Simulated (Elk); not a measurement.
A run of Elk 11.2.3 (patched build) is set up as follows.

elk.in

```
tasks
  0
  33
  43
  53

xctype
  20

rgkmax
  10.0

gmaxvr
  20.0

lmaxapw
  10

lmaxo
  8

nrmtscf
  1.5

nxlo
  2

lorbcnd
  .true.

nempty
  8

epspot
  1e-06

epsengy
  1e-05

maxscl
  120

stype
  3

swidth
  0.001837466

tforce
  .true.

plot3d
  0 0 0
  1 0 0
  0 1 0
  0 0 1
  13 13 13

tshift
  .false.

sppath
  './'

avec
  4.79635356116 0.00000000000 0.00000000000
  0.00000000000 4.79635356116 0.00000000000
  0.00000000000 0.00000000000 4.79635356116

atoms
  2
  'O.in'
  1
  0.0000000000 0.0000000000 0.0000000000   0.000 0.000 0.000
  'Li.in'
  1
  0.5000000000 0.5000000000 0.5000000000   0.000 0.000 0.000

ngridk
  10 10 10
```

O.in

```
 'O'                                        : spsymb
 'oxygen'                                   : spname
  -8.00000                                  : spzn
   29165.12205                              : spmass
  0.707107E-06    1.8000    30.4661    300    : rminsp, rmt, rmaxsp, nrmt
   4                                        : nstsp
   1   0   1   2.00000  T                   : nsp, lsp, ksp, occsp, spcore
   2   0   1   2.00000  F
   2   1   1   2.00000  F
   2   1   2   2.00000  F
   1                                        : apword
    0.1500   0  F                           : apwe0, apwdm, apwve
   0                                        : nlx
   3                                        : nlorb
   0   2                                    : lorbl, lorbord
    0.1500   0  F                           : lorbe0, lorbdm, lorbve
    0.1500   1  F
   1   2                                    : lorbl, lorbord
    0.1500   0  F                           : lorbe0, lorbdm, lorbve
    0.1500   1  F
   0   2                                    : lorbl, lorbord
    0.1500   0  F                           : lorbe0, lorbdm, lorbve
   -0.8727   0  T
```

Contents of Li.in:

```
 'Li'                                       : spsymb
 'lithium'                                  : spname
  -3.00000                                  : spzn
   12652.66898                              : spmass
  0.115470E-05    1.8000    55.0825    300    : rminsp, rmt, rmaxsp, nrmt
   2                                        : nstsp
   1   0   1   2.00000  F                   : nsp, lsp, ksp, occsp, spcore
   2   0   1   1.00000  F
   1                                        : apword
    0.1500   0  F                           : apwe0, apwdm, apwve
   0                                        : nlx
   3                                        : nlorb
   0   2                                    : lorbl, lorbord
    0.1500   0  F                           : lorbe0, lorbdm, lorbve
    0.1500   1  F
   1   2                                    : lorbl, lorbord
    0.1500   0  F                           : lorbe0, lorbdm, lorbve
    0.1500   1  F
   0   2                                    : lorbl, lorbord
    0.1500   0  F                           : lorbe0, lorbdm, lorbve
   -1.8784   0  T
```

Potentials or basis: APW+lo converged.

Launch:

```console
$ OMP_NUM_THREADS=2 elk
```

(1) Estimate the density of states at the Fermi level.

(2) Predict the band gap on the k mesh.

Results:

(1) 1.72 states/eV per cell.

(2) none (metal or under the smearing width).

Caveat: an odd number of electrons without spin polarisation forces a metal; a magnetic or distorted state may lie lower.

Timing: the PBE single point behind this (2 atoms in its input) took 39 s on 2 threads of Arm Neoverse V1. The host was shared with other jobs.
